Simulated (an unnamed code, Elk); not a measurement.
**TlF by two all-electron programs**

```xyz
2
Lattice="0.0000 2.7475 3.0400 2.5900 0.0000 3.0400 2.5900 2.7475 0.0000" Properties=species:S:1:pos:R:3 pbc="T T T"
Tl    0.0000    0.0000    0.0000
F     2.5900    2.7475    3.0400
```

Atoms are numbered in the order listed.

The cell comes from COD entry 1010462, which wasn't checked; take it as a given geometry. It is an old determination, and later ones may differ.

Spin–orbit coupling is left out, though it moves levels of the heavy atoms by tenths of an eV or more.

Methods: DFT, PBE, all-electron LAPW, scalar-relativistic (unnamed code); DFT, PBE, all-electron APW+lo, Dirac cores, scalar-relativistic bands (Elk 11.2.3 with local patches).

For LAPW: a Γ-centred 9×9×9 k mesh, Fermi–Dirac smearing of 0.01 eV, basis error target 1 meV/atom, no spin polarisation. Elk uses a Γ-centred 8×8×8 k mesh, Fermi–Dirac smearing of 0.0272 eV, R·Kmax = 8 on the mean sphere radius, lmax = 10.

Levels are in eV from the valence-band top of each run, named by the unnamed code's filling and matched by band index.

(1) Give the gap or its absence and band levels at some symmetry points and field gradients as each program finds them.

(2) How closely do the listed levels (all under 8 eV) agree, and where least?

Answers

(1) Gap: 1.93 eV, direct, on the line C0 (0.5, 0.209, 0.709)–A0 (0.5, 0.791, 0.291).
```
                                              quantity  unnamed    Elk  difference
                                         band gap (eV)   1.930   1.944      +0.014
    third level below zero at D0 (0.173, 0.500, 0.673)  -3.731  -3.735      -0.004
      highest filled level at D0 (0.173, 0.500, 0.673)  -1.151  -1.152      -0.001
        lowest empty level at D0 (0.173, 0.500, 0.673)   4.505   4.517      +0.012
         third empty level at D0 (0.173, 0.500, 0.673)   5.751   5.764      +0.013
     third level below zero at T (0.000, 0.500, 0.500)  -3.340  -3.342      -0.002
       highest filled level at T (0.000, 0.500, 0.500)  -2.312  -2.312       0.000
         lowest empty level at T (0.000, 0.500, 0.500)   4.574   4.592      +0.018
          third empty level at T (0.000, 0.500, 0.500)   6.610   6.627      +0.017
    third level below zero at C0 (0.500, 0.209, 0.709)  -3.453  -3.453       0.000
      highest filled level at C0 (0.500, 0.209, 0.709)  -0.589  -0.589       0.000
        lowest empty level at C0 (0.500, 0.209, 0.709)   4.246   4.259      +0.013
         third empty level at C0 (0.500, 0.209, 0.709)   5.919   5.938      +0.019
Vzz at F2 (10²¹ V/m²; the unnamed code by crystal-made datasets)  -0.166  -0.207      -0.041
```

(2) On average within 8 meV; the largest difference is 19 meV, for the third empty level at C0 (0.500, 0.209, 0.709). Mesh, smearing or basis can differ between the runs, so the differences give a measure of numerical error and don't rank the programs.

Wall-clock times with 2 atoms in the input: unnamed code (2 runs), 29 to 46 s each on one thread (processor not recorded). Some hosts were shared, and the unnamed code was a development build.
